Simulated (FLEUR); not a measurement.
# Ta3Ru (Fm-3m) in FLEUR: a series of runs

The runs below take Ta3Ru through band structure, equation of state, with r2SCAN.

Everything below comes from runs of FLEUR MaX-R8.1 (later development tree). Logs are shortened: lines on timing, memory, paths and dates and some standing lists are left out, and cuts for length are marked.

## (1) Starting point

Symmetry: Fm-3m, No. 225, cubic system. The conventional cell has a = 6.437 Å, b = 6.437 Å, c = 6.437 Å, α = 90.00°, β = 90.00°, γ = 90.00°. Ta (site symmetry m-3m) is surrounded by 8 Ta at 2.79 Å. Ta (site symmetry -43m) has 4 Ta at 2.79 Å and 4 Ru at 2.79 Å as nearest neighbours. Around Ru (site symmetry m-3m) lie 8 Ta at 2.79 Å.

The cell comes from a database or a generator and needn't be the stable form of this composition.

## (2) Band structure, r2SCAN

inp.xml

```xml
<?xml version="1.0" encoding="UTF-8" standalone="no"?>
<fleurInput fleurInputVersion="0.39">
   <comment>
      Ta3Ru                                                                                               
   </comment>
   <calculationSetup>
      <cutoffs Kmax="4.1" Gmax="12.7" GmaxXC="12.7" numbands="0"/>
      <scfLoop itmax="80" minDistance="0.0001" maxIterBroyd="30" imix="Anderson" alpha="0.05" precondParam="0.0" spinf="2.0" sdNocoIR="T"/>
      <coreElectrons ctail="F" frcor="F" kcrel="0" coretail_lmax="0"/>
      <xcFunctional name="LibXC" relativisticCorrections="F">
         <LibXCName exchange="mgga_x_r2scan" correlation="mgga_c_r2scan"/>
         <AuxGGA exchange="117" correlation="130"/>
      </xcFunctional>
      <magnetism jspins="1"/>
      <soc l_soc="F" theta="0.0" phi="0.0" spav="F"/>
      <expertModes spex="0" secvar="F"/>
      <geometryOptimization l_f="F" forcealpha="1.0" forcemix="BFGS" epsdisp="0.00001" epsforce="0.00001"/>
      <ldaU l_linMix="F" mixParam="0.05" spinf="1.0"/>
   </calculationSetup>
   <cell>
      <bzIntegration valenceElectrons="97.0" mode="hist" fermiSmearingEnergy="0.00183747">
         <kPointListSelection listName="default-1"/>
         <!-- k-points included here -->
         <xi:include xmlns:xi="http://www.w3.org/2001/XInclude" href="kpts.xml"> </xi:include>
[... 40 lines left out ...]
         <lo type="SCLO" l="1" n="4" eDeriv="1"/>
         <lo type="SCLO" l="2" n="4" eDeriv="2"/>
         <lo type="SCLO" l="3" n="4" eDeriv="2"/>
      </species>
   </atomSpecies>
   <atomGroups>
      <atomGroup species="Tantalum (Ta)">
         <relPos label="                   1">1.000/2.000 1.000/2.000 1.000/2.000</relPos>
         <force calculate="T" relaxXYZ="TTT"/>
      </atomGroup>
      <atomGroup species="Tantalum (Ta)">
         <relPos label="                   2">-1.000/4.000 -1.000/4.000 -1.000/4.000</relPos>
         <relPos label="                   3">1.000/4.000 1.000/4.000 1.000/4.000</relPos>
         <force calculate="T" relaxXYZ="TTT"/>
      </atomGroup>
      <atomGroup species="Ruthenium (Ru)">
         <relPos label="                   4">.0000000000 .0000000000 .0000000000</relPos>
         <force calculate="T" relaxXYZ="TTT"/>
      </atomGroup>
   </atomGroups>
   <output dos="F" band="F" slice="F">
      <checks vchk="F" cdinf="F"/>
      <bandDOS minEnergy="-.5*Htr" maxEnergy="0.5*Htr" sigma="0.015" storeEVData="T"/>
      <vacuumDOS vacdos="F" integ="F" star="F" nstars="0" locx1="0.0" locy1="0.0" locx2="0.0" locy2="0.0" nstm="0" tworkf="0.0"/>
      <unfoldingBand unfoldBand="F" supercellX="1" supercellY="1" supercellZ="1"/>
      <plotting iplot="0" polar="F">
         <plot TwoD="T" vec1="  1.0  0.0  0.0" vec2="  0.0  1.0  0.0" vec3="  0.0  0.0  1.0" zero="  0.0  0.0  0.0" file="plot"/>
      </plotting>
      <chargeDensitySlicing numkpt="0" minEigenval="0.0" maxEigenval="0.0" nnne="0" pallst="F"/>
      <specialOutput eonly="F"/>
      <moessbauerParams electricFieldGradient="T" isomerShift="T" coreHyperfine="T" valenceHyperfine="T"/>
      <magneticCircularDichroism mcd="F" energyLo="-10.0" energyUp="0.0"/>
   </output>
  <!-- We include the file relax.xml here to enable relaxations (see documentation) -->
  <xi:include xmlns:xi="http://www.w3.org/2001/XInclude" href="relax.xml"> <xi:fallback/> </xi:include>
</fleurInput>
```

crystal.txt

```
Ta3Ru
&input cartesian=F /
0.0000000000  3.2182866100  3.2182866100
3.2182866100  0.0000000000  3.2182866100
3.2182866100  3.2182866100  0.0000000000
1.8897261246
1.0 1.0 1.0

4
73 0.5000000000  0.5000000000  0.5000000000
73 0.7500000000  0.7500000000  0.7500000000
73 0.2500000000  0.2500000000  0.2500000000
44 0.0000000000  0.0000000000  0.0000000000

&kpt div1=7 div2=7 div3=7 gamma=T /
```

inp.xml (bands)

```
<?xml version="1.0" encoding="UTF-8" standalone="no"?>
<fleurInput fleurInputVersion="0.39">
   <comment>
      Ta3Ru                                                                                               
   </comment>
   <calculationSetup>
      <cutoffs Kmax="4.1" Gmax="12.7" GmaxXC="12.7" numbands="0"/>
      <scfLoop itmax="80" minDistance="0.0001" maxIterBroyd="30" imix="Anderson" alpha="0.05" precondParam="0.0" spinf="2.0" sdNocoIR="T"/>
      <coreElectrons ctail="F" frcor="F" kcrel="0" coretail_lmax="0"/>
      <xcFunctional name="LibXC" relativisticCorrections="F">
         <LibXCName exchange="mgga_x_r2scan" correlation="mgga_c_r2scan"/>
         <AuxGGA exchange="117" correlation="130"/>
      </xcFunctional>
      <magnetism jspins="1"/>
      <soc l_soc="F" theta="0.0" phi="0.0" spav="F"/>
      <expertModes spex="0" secvar="F"/>
      <geometryOptimization l_f="F" forcealpha="1.0" forcemix="BFGS" epsdisp="0.00001" epsforce="0.00001"/>
      <ldaU l_linMix="F" mixParam="0.05" spinf="1.0"/>
   </calculationSetup>
   <cell>
      <bzIntegration valenceElectrons="97.0" mode="hist" fermiSmearingEnergy="0.00183747">
         <kPointListSelection listName="path-1"/>
         <!-- k-points included here -->
         <xi:include xmlns:xi="http://www.w3.org/2001/XInclude" href="kpts.xml"> </xi:include>
      </bzIntegration>
[... 39 lines left out ...]
         <lo type="SCLO" l="1" n="4" eDeriv="1"/>
         <lo type="SCLO" l="2" n="4" eDeriv="2"/>
         <lo type="SCLO" l="3" n="4" eDeriv="2"/>
      </species>
   </atomSpecies>
   <atomGroups>
      <atomGroup species="Tantalum (Ta)">
         <relPos label="                   1">1.000/2.000 1.000/2.000 1.000/2.000</relPos>
         <force calculate="T" relaxXYZ="TTT"/>
      </atomGroup>
      <atomGroup species="Tantalum (Ta)">
         <relPos label="                   2">-1.000/4.000 -1.000/4.000 -1.000/4.000</relPos>
         <relPos label="                   3">1.000/4.000 1.000/4.000 1.000/4.000</relPos>
         <force calculate="T" relaxXYZ="TTT"/>
      </atomGroup>
      <atomGroup species="Ruthenium (Ru)">
         <relPos label="                   4">.0000000000 .0000000000 .0000000000</relPos>
         <force calculate="T" relaxXYZ="TTT"/>
      </atomGroup>
   </atomGroups>
   <output dos="F" band="T" slice="F">
      <checks vchk="F" cdinf="F"/>
      <bandDOS minEnergy="-.5*Htr" maxEnergy="0.5*Htr" sigma="0.015" storeEVData="T"/>
      <vacuumDOS vacdos="F" integ="F" star="F" nstars="0" locx1="0.0" locy1="0.0" locx2="0.0" locy2="0.0" nstm="0" tworkf="0.0"/>
      <unfoldingBand unfoldBand="F" supercellX="1" supercellY="1" supercellZ="1"/>
      <plotting iplot="0" polar="F">
         <plot TwoD="T" vec1="  1.0  0.0  0.0" vec2="  0.0  1.0  0.0" vec3="  0.0  0.0  1.0" zero="  0.0  0.0  0.0" file="plot"/>
      </plotting>
      <chargeDensitySlicing numkpt="0" minEigenval="0.0" maxEigenval="0.0" nnne="0" pallst="F"/>
      <specialOutput eonly="F"/>
      <moessbauerParams electricFieldGradient="T" isomerShift="T" coreHyperfine="T" valenceHyperfine="T"/>
      <magneticCircularDichroism mcd="F" energyLo="-10.0" energyUp="0.0"/>
   </output>
  <!-- We include the file relax.xml here to enable relaxations (see documentation) -->
  <xi:include xmlns:xi="http://www.w3.org/2001/XInclude" href="relax.xml"> <xi:fallback/> </xi:include>
</fleurInput>
```

Potentials or basis: all-electron, FLAPW.

On the command line:

```bash
> inpgen -f crystal.txt -profile fastHighL
> # inp.xml edited to the form shown
> fleur_MPI
> fleur_MPI   # second run, on inp.xml (bands)
```

Standard output:

```text
Welcome to FLEUR        (www.flapw.de)
      MaX-Release 8.1          (www.max-centre.eu)
 func_ids         498         497         498         497
 MetaGGA potential functional detected - V_tau will be computed
 Auxiliary Potential for radial basis: exchange=         117  correlation=         130
The functional 'Re-regularized SCAN exchange by Furness et al' is an exchange functional, it belongs to the 'MGGA' family and is defined in the reference(s):
[1] J. W. Furness, A. D. Kaplan, J. Ning, J. P. Perdew, and J. Sun.,  J. Phys. Chem. Lett. 11, 8208-8215 (2020)
[2] J. W. Furness, A. D. Kaplan, J. Ning, J. P. Perdew, and J. Sun.,  J. Phys. Chem. Lett. 11, 9248-9248 (2020)
The functional 'Re-regularized SCAN correlation by Furness et al' is a correlation functional, it belongs to the 'MGGA' family and is defined in the reference(s):
[1] J. W. Furness, A. D. Kaplan, J. Ning, J. P. Perdew, and J. Sun.,  J. Phys. Chem. Lett. 11, 8208-8215 (2020)
[2] J. W. Furness, A. D. Kaplan, J. Ning, J. P. Perdew, and J. Sun.,  J. Phys. Chem. Lett. 11, 9248-9248 (2020)
 Using same functional for VXC and EXC

 ========== k-point set info ==========
 Selected k-point list: default-1
 k-point list type: mesh
 7 x 7 x 7
 Number of k points: 20

 ------------Calculation Setup---------------------------
 Number of MPI-tasks      :            1
 Number of PE/node        :            1
 Number of OMP-threads    :            1
 Most efficient MPI parallelization for:
           1           2           4           5          10          20
 Additional eigenvalue parallelization possible
 Number of basis functions:          674
 Approximate size of matrices (H+S) per k-point:         0.007 GB
 --------------------------------------------------------
The functional 'Hammer, Hansen, and Norskov' is an exchange functional, it belongs to the 'GGA' family and is defined in the reference(s):
[... 6 lines left out ...]
 Reset of history
 Reset of history
 Iteration:     1   Distance:      53.76130803 me/bohr^3
The functional 'Hammer, Hansen, and Norskov' is an exchange functional, it belongs to the 'GGA' family and is defined in the reference(s):
[1] B. Hammer, L. B. Hansen, and J. K. Nørskov.,  Phys. Rev. B 59, 7413 (1999)
The functional 'Perdew, Burke & Ernzerhof' is a correlation functional, it belongs to the 'GGA' family and is defined in the reference(s):
[1] J. P. Perdew, K. Burke, and M. Ernzerhof.,  Phys. Rev. Lett. 77, 3865 (1996)
[2] J. P. Perdew, K. Burke, and M. Ernzerhof.,  Phys. Rev. Lett. 78, 1396 (1997)
 Using same functional for VXC and EXC
 Iteration:     2   Distance:      49.57674149 me/bohr^3
The functional 'Hammer, Hansen, and Norskov' is an exchange functional, it belongs to the 'GGA' family and is defined in the reference(s):
[1] B. Hammer, L. B. Hansen, and J. K. Nørskov.,  Phys. Rev. B 59, 7413 (1999)
The functional 'Perdew, Burke & Ernzerhof' is a correlation functional, it belongs to the 'GGA' family and is defined in the reference(s):
[1] J. P. Perdew, K. Burke, and M. Ernzerhof.,  Phys. Rev. Lett. 77, 3865 (1996)
[2] J. P. Perdew, K. Burke, and M. Ernzerhof.,  Phys. Rev. Lett. 78, 1396 (1997)
 Using same functional for VXC and EXC
 Iteration:     3   Distance:      46.54668803 me/bohr^3
The functional 'Hammer, Hansen, and Norskov' is an exchange functional, it belongs to the 'GGA' family and is defined in the reference(s):
[1] B. Hammer, L. B. Hansen, and J. K. Nørskov.,  Phys. Rev. B 59, 7413 (1999)
The functional 'Perdew, Burke & Ernzerhof' is a correlation functional, it belongs to the 'GGA' family and is defined in the reference(s):
[1] J. P. Perdew, K. Burke, and M. Ernzerhof.,  Phys. Rev. Lett. 77, 3865 (1996)
[2] J. P. Perdew, K. Burke, and M. Ernzerhof.,  Phys. Rev. Lett. 78, 1396 (1997)
 Using same functional for VXC and EXC
 Iteration:     4   Distance:      29.33897407 me/bohr^3
The functional 'Hammer, Hansen, and Norskov' is an exchange functional, it belongs to the 'GGA' family and is defined in the reference(s):
[1] B. Hammer, L. B. Hansen, and J. K. Nørskov.,  Phys. Rev. B 59, 7413 (1999)
The functional 'Perdew, Burke & Ernzerhof' is a correlation functional, it belongs to the 'GGA' family and is defined in the reference(s):
[1] J. P. Perdew, K. Burke, and M. Ernzerhof.,  Phys. Rev. Lett. 77, 3865 (1996)
[2] J. P. Perdew, K. Burke, and M. Ernzerhof.,  Phys. Rev. Lett. 78, 1396 (1997)
 Using same functional for VXC and EXC
 Iteration:     5   Distance:       5.31998083 me/bohr^3
The functional 'Hammer, Hansen, and Norskov' is an exchange functional, it belongs to the 'GGA' family and is defined in the reference(s):
[1] B. Hammer, L. B. Hansen, and J. K. Nørskov.,  Phys. Rev. B 59, 7413 (1999)
The functional 'Perdew, Burke & Ernzerhof' is a correlation functional, it belongs to the 'GGA' family and is defined in the reference(s):
[1] J. P. Perdew, K. Burke, and M. Ernzerhof.,  Phys. Rev. Lett. 77, 3865 (1996)
[2] J. P. Perdew, K. Burke, and M. Ernzerhof.,  Phys. Rev. Lett. 78, 1396 (1997)
 Using same functional for VXC and EXC
 Iteration:     6   Distance:       3.97465737 me/bohr^3
The functional 'Hammer, Hansen, and Norskov' is an exchange functional, it belongs to the 'GGA' family and is defined in the reference(s):
[1] B. Hammer, L. B. Hansen, and J. K. Nørskov.,  Phys. Rev. B 59, 7413 (1999)
The functional 'Perdew, Burke & Ernzerhof' is a correlation functional, it belongs to the 'GGA' family and is defined in the reference(s):
[1] J. P. Perdew, K. Burke, and M. Ernzerhof.,  Phys. Rev. Lett. 77, 3865 (1996)
[2] J. P. Perdew, K. Burke, and M. Ernzerhof.,  Phys. Rev. Lett. 78, 1396 (1997)
 Using same functional for VXC and EXC
[... 61 lines left out ...]
[2] J. P. Perdew, K. Burke, and M. Ernzerhof.,  Phys. Rev. Lett. 78, 1396 (1997)
 Using same functional for VXC and EXC
 Iteration:    16   Distance:       0.00150383 me/bohr^3
The functional 'Hammer, Hansen, and Norskov' is an exchange functional, it belongs to the 'GGA' family and is defined in the reference(s):
[1] B. Hammer, L. B. Hansen, and J. K. Nørskov.,  Phys. Rev. B 59, 7413 (1999)
The functional 'Perdew, Burke & Ernzerhof' is a correlation functional, it belongs to the 'GGA' family and is defined in the reference(s):
[1] J. P. Perdew, K. Burke, and M. Ernzerhof.,  Phys. Rev. Lett. 77, 3865 (1996)
[2] J. P. Perdew, K. Burke, and M. Ernzerhof.,  Phys. Rev. Lett. 78, 1396 (1997)
 Using same functional for VXC and EXC
 Iteration:    17   Distance:       0.00138851 me/bohr^3
The functional 'Hammer, Hansen, and Norskov' is an exchange functional, it belongs to the 'GGA' family and is defined in the reference(s):
[1] B. Hammer, L. B. Hansen, and J. K. Nørskov.,  Phys. Rev. B 59, 7413 (1999)
The functional 'Perdew, Burke & Ernzerhof' is a correlation functional, it belongs to the 'GGA' family and is defined in the reference(s):
[1] J. P. Perdew, K. Burke, and M. Ernzerhof.,  Phys. Rev. Lett. 77, 3865 (1996)
[2] J. P. Perdew, K. Burke, and M. Ernzerhof.,  Phys. Rev. Lett. 78, 1396 (1997)
 Using same functional for VXC and EXC
 Iteration:    18   Distance:       0.00017143 me/bohr^3
The functional 'Hammer, Hansen, and Norskov' is an exchange functional, it belongs to the 'GGA' family and is defined in the reference(s):
[1] B. Hammer, L. B. Hansen, and J. K. Nørskov.,  Phys. Rev. B 59, 7413 (1999)
The functional 'Perdew, Burke & Ernzerhof' is a correlation functional, it belongs to the 'GGA' family and is defined in the reference(s):
[1] J. P. Perdew, K. Burke, and M. Ernzerhof.,  Phys. Rev. Lett. 77, 3865 (1996)
[2] J. P. Perdew, K. Burke, and M. Ernzerhof.,  Phys. Rev. Lett. 78, 1396 (1997)
 Using same functional for VXC and EXC
 Iteration:    19   Distance:       0.00015484 me/bohr^3
The functional 'Hammer, Hansen, and Norskov' is an exchange functional, it belongs to the 'GGA' family and is defined in the reference(s):
[1] B. Hammer, L. B. Hansen, and J. K. Nørskov.,  Phys. Rev. B 59, 7413 (1999)
The functional 'Perdew, Burke & Ernzerhof' is a correlation functional, it belongs to the 'GGA' family and is defined in the reference(s):
[1] J. P. Perdew, K. Burke, and M. Ernzerhof.,  Phys. Rev. Lett. 77, 3865 (1996)
[2] J. P. Perdew, K. Burke, and M. Ernzerhof.,  Phys. Rev. Lett. 78, 1396 (1997)
 Using same functional for VXC and EXC
 Iteration:    20   Distance:       0.00000749 me/bohr^3

 ********************************************************************
 Run finished successfully
 Stop message:
   all done
 ********************************************************************
```

Wall time 99 s (1 thread of Intel Xeon 6975P-C (Granite Rapids), shared host); peak memory 0.1 GiB.

Results:

- Free energy: -1398844.8688 eV
- Band gap along the path: none (metal or under the smearing width)
- Valence electrons inside the program's atomic spheres: Ta 24.86, 24.65; Ru 14.51 (radii Ta 2.44, Ru 2.44 bohr)

Levels at the corners of the path, in eV from the Fermi level:
| point | band 46 | band 47 | band 48 | band 49 | band 50 | band 51 | band 52 | band 53 |
| --- | --- | --- | --- | --- | --- | --- | --- | --- |
| Γ | -2.00 | -0.20 | -0.20 | -0.20 | 1.09 | 1.09 | 4.94 | 4.94 |
| X | -0.29 | -0.29 | 0.35 | 0.79 | 0.79 | 0.92 | 1.39 | 1.39 |
| W | -1.06 | -1.04 | -0.93 | -0.93 | 0.52 | 1.54 | 1.54 | 2.19 |
| K | -1.30 | -0.68 | -0.58 | -0.37 | 0.78 | 0.98 | 1.37 | 2.37 |
| Γ | -2.00 | -0.20 | -0.20 | -0.20 | 1.09 | 1.09 | 4.94 | 4.94 |
| L | -2.38 | -1.96 | -1.54 | -1.54 | 1.78 | 1.78 | 2.74 | 2.74 |
| U | -1.30 | -0.68 | -0.58 | -0.37 | 0.78 | 0.98 | 1.37 | 2.37 |
| W | -1.06 | -1.04 | -0.93 | -0.93 | 0.52 | 1.54 | 1.54 | 2.19 |
| L | -2.38 | -1.96 | -1.54 | -1.54 | 1.78 | 1.78 | 2.74 | 2.74 |
| K | -1.30 | -0.68 | -0.58 | -0.37 | 0.78 | 0.98 | 1.37 | 2.37 |
| U | -1.30 | -0.68 | -0.58 | -0.37 | 0.78 | 0.98 | 1.37 | 2.37 |
| X | -0.29 | -0.29 | 0.35 | 0.79 | 0.79 | 0.92 | 1.39 | 1.39 |

Core levels (eV from the Fermi level):
```csv
atom,levels
1 Ta,"1s1/2 -67276.1, 2s1/2 -11545.8, 2p1/2 -11031.8, 2p3/2 -9761.6, 3s1/2 -2640.0, 3p1/2 -2412.1, 3p3/2 -2138.6, 4s1/2 -533.3, 3d3/2 -1754.7, 3d5/2 -1695.1, 4p1/2 -439.3, 4p3/2 -376.4, 4d3/2 -222.3, 4d5/2 -210.7"
2 Ta,"1s1/2 -67276.8, 2s1/2 -11546.6, 2p1/2 -11032.6, 2p3/2 -9762.4, 3s1/2 -2640.8, 3p1/2 -2412.8, 3p3/2 -2139.3, 4s1/2 -534.0, 3d3/2 -1755.4, 3d5/2 -1695.9, 4p1/2 -440.1, 4p3/2 -377.2, 4d3/2 -223.1, 4d5/2 -211.5"
3 Ta,"1s1/2 -67276.8, 2s1/2 -11546.6, 2p1/2 -11032.6, 2p3/2 -9762.4, 3s1/2 -2640.8, 3p1/2 -2412.8, 3p3/2 -2139.3, 4s1/2 -534.0, 3d3/2 -1755.4, 3d5/2 -1695.9, 4p1/2 -440.1, 4p3/2 -377.2, 4d3/2 -223.1, 4d5/2 -211.5"
4 Ru,"1s1/2 -21924.4, 2s1/2 -3149.0, 2p1/2 -2909.0, 2p3/2 -2778.1, 3s1/2 -552.0, 3p1/2 -459.0, 3p3/2 -436.7, 3d3/2 -272.3, 3d5/2 -267.9"
```

Caveat: the meta-GGA is that of a development version, with a GGA for the radial functions and cores and without core tails; spin-orbit coupling is left out, which moves the levels of the heavy elements.

## (3) Equation of state, r2SCAN, 15.67 Å³/atom (volume scaled by 0.94)

Changes to inp.xml since step 2:

```diff
@@ -6,3 +6,3 @@
    <calculationSetup>
-      <cutoffs Kmax="4.1" Gmax="12.7" GmaxXC="12.7" numbands="0"/>
+      <cutoffs Kmax="4.14" Gmax="12.8" GmaxXC="12.8" numbands="0"/>
       <scfLoop itmax="80" minDistance="0.0001" maxIterBroyd="30" imix="Anderson" alpha="0.05" precondParam="0.0" spinf="2.0" sdNocoIR="T"/>
@@ -27,3 +27,3 @@
       <xi:include xmlns:xi="http://www.w3.org/2001/XInclude" href="sym.xml"> </xi:include>
-      <bulkLattice scale="1.0">
+      <bulkLattice scale="0.9795861087">
          <bravaisMatrix>
@@ -37,3 +37,3 @@
       <species name="Tantalum (Ta)" element="Ta" atomicNumber="73">
-         <mtSphere radius="2.44" gridPoints="807" logIncrement="0.016"/>
+         <mtSphere radius="2.37" gridPoints="807" logIncrement="0.016"/>
          <atomicCutoffs lmax="10" lnonsphr="10"/>
@@ -52,3 +52,3 @@
       <species name="Ruthenium (Ru)" element="Ru" atomicNumber="44">
-         <mtSphere radius="2.44" gridPoints="807" logIncrement="0.016"/>
+         <mtSphere radius="2.37" gridPoints="807" logIncrement="0.016"/>
          <atomicCutoffs lmax="10" lnonsphr="10"/>
```

Potentials or basis: all-electron, FLAPW.

On the command line:

```bash
> inpgen -f crystal.txt -profile fastHighL
> # inp.xml edited to the form shown
> fleur_MPI
```

Run time: 76 s. Hardware: 1 thread of Intel Xeon 6975P-C (Granite Rapids), shared host; peak memory 0.1 GiB.

The run converged. Its results:

- Free energy: -1398844.6781 eV
- Band gap on the k mesh: none (metal or under the smearing width)
- Valence electrons inside the program's atomic spheres: Ta 24.73, 24.53; Ru 14.36 (radii Ta 2.37, Ru 2.37 bohr)

Caveat: the meta-GGA is that of a development version, with a GGA for the radial functions and cores and without core tails.

(Part 1 of 2 ends here.)
